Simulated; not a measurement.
Runs of the program on Ga2O3. The typed cell holds 10 atoms: a = 5.194 Å, b = 5.408 Å, c = 5.506 Å, α = 56.08°, β = 53.68°, γ = 54.68°.

```tsv
task	level	spin	cell	k mesh	cutoff (eV)	points for each segment of the path	gap on the mesh (eV)	pressure (GPa)	largest force (eV/Å)
band structure	LDA	SOC, no magnetisation	as given	7 × 7 × 6	420	10	2.60	-2.8	0.90
single point	PBE	off	as given	5 × 5 × 5	420	-	(b)	12.2	(a)
band structure	PBEsol	SOC, no magnetisation	as given	7 × 7 × 6	420	10	2.59	4.2	0.95
relaxation of cell and atoms	r2SCAN	off	relaxed	7 × 7 × 6	500	-	3.55	0.0	-
single point	PBE	off	as given	7 × 7 × 6	300	-	2.61	11.3	1.14
```

Alike in all rows: potentials or basis built-in PAW; smearing fermi-dirac 0.05 eV.

Q: Estimate the missing entries.

A: (a) 0.98; (b) 2.66.

Caveats: the PAW data sets come from PBE, with cores solved anew for the run's functional, which leaves a small shift of forces and pressure (some runs); odd divisions of the mesh miss points on the zone boundary, where band edges often lie, so the gap on the mesh can be too wide (some runs); the plane-wave basis is chosen anew once the cell has moved, so the energies of steps on either side of that aren't comparable (some runs); the pressure holds a Pulay correction of +33.2 GPa for the finite cutoff (some runs); forces of over 1 eV/Å show positions far from the minimum, so gaps and moduli don't describe the material at rest (some runs); the cutoff lies under the one recommended for these potentials (some runs).

A k mesh can miss the band edges, and rows without SOC leave out spin-orbit coupling on Ga.

Wall time of the runs with 10 atoms in the input: PBE single point (2 runs), 11 s each; PBEsol band structure with spin-orbit coupling, 3.1 min; r2SCAN cell relaxation, 3.5 min; LDA band structure with spin-orbit coupling, 3.7 min. They ran on 4 threads of Arm Neoverse V2. Launch command: `dft run input.yaml --threads 4 --pin off --max-ram 11264MiB --backend cpu --events-out ev --progress --plain --runs-dir out`. This isn't a like-for-like benchmark. The hosts were shared, and the program was a development build.
